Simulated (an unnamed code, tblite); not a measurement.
K₂LiAlF₆: GFN2-xTB, run from Python

These are simulated results from tblite 0.8.0, not measurements. The cell began as a measured structure and was relaxed with r2SCAN in plane waves (unnamed code). All runs are without spin polarisation.

The symmetry is Fm-3m (No. 225, cubic); conventional cell a = 7.815 Å, 11.93 Å³ an atom. K is surrounded by 12 F at 2.77 Å; Li is surrounded by 6 F at 2.09 Å; Al is surrounded by 6 F at 1.82 Å; F is surrounded by 1 Al at 1.82 Å and 1 Li at 2.09 Å and 4 K at 2.77 Å.

tblite solves periodic systems at the zone centre alone, so the script builds a cluster of 1×1×1 conventional cells (40 atoms), which folds in a coarse mesh of k points.

The script, run.py:

```python
import json
from ase import Atoms
from ase.build import make_supercell
from ase.units import Bohr, GPa, Hartree
from tblite.interface import Calculator

atoms = Atoms(['K', 'K', 'Li', 'Al', 'F', 'F', 'F', 'F', 'F', 'F'],
              cell=[[0.0, 3.90747897, 3.90747897], [3.90747897, 0.0, 3.90747897], [3.90747897, 3.90747897, 0.0]],
              scaled_positions=[[0.25, 0.25, 0.25], [0.75, 0.75, 0.75], [0.5, 0.5, 0.5], [0.0, 0.0, 0.0], [0.767141594, 0.232858406, 0.232858406], [0.232858406, 0.767141594, 0.232858406], [0.232858406, 0.767141594, 0.767141594], [0.767141594, 0.232858406, 0.767141594], [0.232858406, 0.232858406, 0.767141594], [0.767141594, 0.767141594, 0.232858406]],
              pbc=True)
cluster = make_supercell(atoms, [[-1, 1, 1], [1, -1, 1], [1, 1, -1]])
calc = Calculator('GFN2-xTB', cluster.numbers, cluster.positions / Bohr, lattice=cluster.cell[:] / Bohr, periodic=cluster.pbc)
calc.set('temperature', 0.02 / Hartree)
calc.set('max-iter', 150)
res = calc.singlepoint()
levels = res.get('orbital-energies') * Hartree
nv = round(res.get('orbital-occupations').sum() / 2)
cells = len(cluster) // len(atoms)
out = {'energy_per_cell': res.get('energy') * Hartree / cells, 'homo': levels[nv - 1], 'lumo': levels[nv],
       'stress': (-res.get('virial') * Hartree / cluster.get_volume() / GPa).tolist(), 'charges': res.get('charges')[:len(atoms)].tolist(), 'electrons': 2 * nv / cells}
json.dump(out, open('results.json', 'w'))
for key, value in out.items():
    print(key, value)
```

Command: `python run.py`.

Output:

```
------------------------------------------------------------
  cycle        total energy    energy error   density error
------------------------------------------------------------
      1     -119.2041422547  -1.1939359E+02   3.3142509E-01
      2     -121.4334559258  -2.2293137E+00   1.7647288E-01
      3     -121.8461729893  -4.1271706E-01   5.2891922E-02
      4     -121.8882657385  -4.2092749E-02   2.7202327E-02
      5     -121.8868930007   1.3727378E-03   1.0175680E-02
      6     -121.8880525851  -1.1595844E-03   4.5063107E-03
      7     -121.8892953494  -1.2427643E-03   2.4755213E-03
      8     -121.8895222266  -2.2687721E-04   1.0348185E-03
      9     -121.8894964332   2.5793411E-05   6.7225826E-04
     10     -121.8895180553  -2.1622067E-05   3.4283127E-04
     11     -121.8895237313  -5.6760594E-06   1.2773098E-04
     12     -121.8895245938  -8.6251111E-07   3.8368113E-05
     13     -121.8895246365  -4.2653454E-08   2.5854019E-05
     14     -121.8895246530  -1.6514250E-08   2.1415320E-05
     15     -121.8895246676  -1.4633812E-08   6.2972948E-06
------------------------------------------------------------

energy_per_cell -829.1957270144501
homo -15.033407595806052
lumo -10.250764637244199
stress [[12.770919936324852, 1.468133082631507e-05, 1.4681330089584292e-05], [1.4681330826129519e-05, 12.77091993632416, 1.4681329812344016e-05], [1.4681330089594503e-05, 1.4681329812370344e-05, 12.770919936326235]]
charges [0.632124069933422, 0.6321449416751199, 0.023443956284705414, 0.11044318507191409, -0.23302639719030127, -0.23302639719045537, -0.23302720755725526, -0.23302720755732964, -0.23302639719038143, -0.23302720755731343]
electrons 48.0
```

The cycle table is in hartree for the whole cluster, and the lines after it are in eV (the energy for one cell). The printed stress is in GPa and positive in compression, and the pressure is its mean diagonal.

GFN2-xTB gives a gap of 4.78 eV. On the same cell, plane-wave PBE (unnamed code, 6×6×6 k points and the special points) gives a gap of 7.94 eV and r2SCAN a gap of 8.90 eV; on shared hosts these took about 5.9 and 14 core-seconds on the 10-atom cell. Semilocal gaps usually lie below measured ones. xTB was fitted to molecules, so gaps, charges and pressures of solids can be far off, and the gap also depends on the size of the cluster.

The same script was run on cells scaled at fixed shape and fractional coordinates:

```csv
volume (Å³/atom),energy (meV/atom),"pressure (GPa, positive in compression)",gap (eV)
10.50,165.6,25.92,5.56
11.22,68.3,18.13,5.14
11.93,0.0,12.77,4.78
12.65,-48.2,9.06,4.46
13.36,-82.0,6.26,4.18
```

The minimum lies beyond the largest of these volumes.

xTB was fitted mostly to molecules, and a small cluster samples few k points, so gaps, pressures and kinks along a curve can be far from a solid's.
